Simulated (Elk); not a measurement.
Doping Ti2Cd through the nuclear charge of Ti

Fractional nuclear charges stand for the mean of neighbouring elements (the virtual-crystal approximation); no such atom exists.

The cell is held:

```
cell (Å)
  -1.4325 1.4325 6.7100
  1.4325 -1.4325 6.7100
  1.4325 1.4325 -6.7100
atom  nuclear charge  fractional position
  1  22.00  0.3240 0.3240 0.0000
  2  22.00  0.6760 0.6760 0.0000
  3  48.00  0.0000 0.0000 0.0000
```

The cell is entry 1525205 of the Crystallography Open Database, unrelaxed.

Level of theory: DFT with PBEsol, scalar-relativistic, in Elk 11.2.3 (with local patches); a Γ-centred 15×15×15 k mesh, Fermi–Dirac smearing of 0.054 eV, R·Kmax = 7.5, lmax = 8, sphere radii Ti 2.37, Cd 2.57 bohr, no spin polarisation. all-electron APW+lo with Dirac cores.

Elk's basis wasn't converged run by run.

Atoms 1, 2 change charge, and the electrons follow. A fractional atom takes the basis of the next heavier element. The Cd 4s level counts as depth below the Fermi level (valence top where gapped). N(EF) comes from the interpolated density of states, gaps from the mesh and a band path.

```tsv
charges	gap (eV)	N(EF), interpolated DOS (states/eV/atom)	sphere electrons − Z, atom 1	interstitial electrons	Cd 4s (eV)
22.00 (Ti)	0.00	0.70	-1.747	4.760	102.54
22.05 (Ti–V)	0.00	0.74	-1.746	4.761	102.55
22.20 (Ti–V)	0.00	0.96	-1.742	4.759	102.57
host + 0.40 e on a uniform background	0.00	0.87	-1.672	?	102.92
```

(1) Give the missing entry: row "host + 0.40 e on a uniform background", column "interstitial electrons".

(2) Test the rigid-band picture on the row 22.05 (Ti–V).

Answers

(1) 4.941.

(2) It adds 0.10 electrons a cell. With a mean N(EF) of 2.16 states/eV a cell, rigid bands would move the Fermi level by +0.05 eV. The Cd 4s level deepens by +0.01 eV. The two needn't agree, since the added charge also shifts the potential at the watched atom.

Cost: 4 timed runs behind this (inputs of 3 atoms) needed 3.1 to 3.4 min of wall time each, on one thread of Arm Neoverse V2. Launch command: `OMP_NUM_THREADS=1 elk`. The machines were shared, so the times are rough.
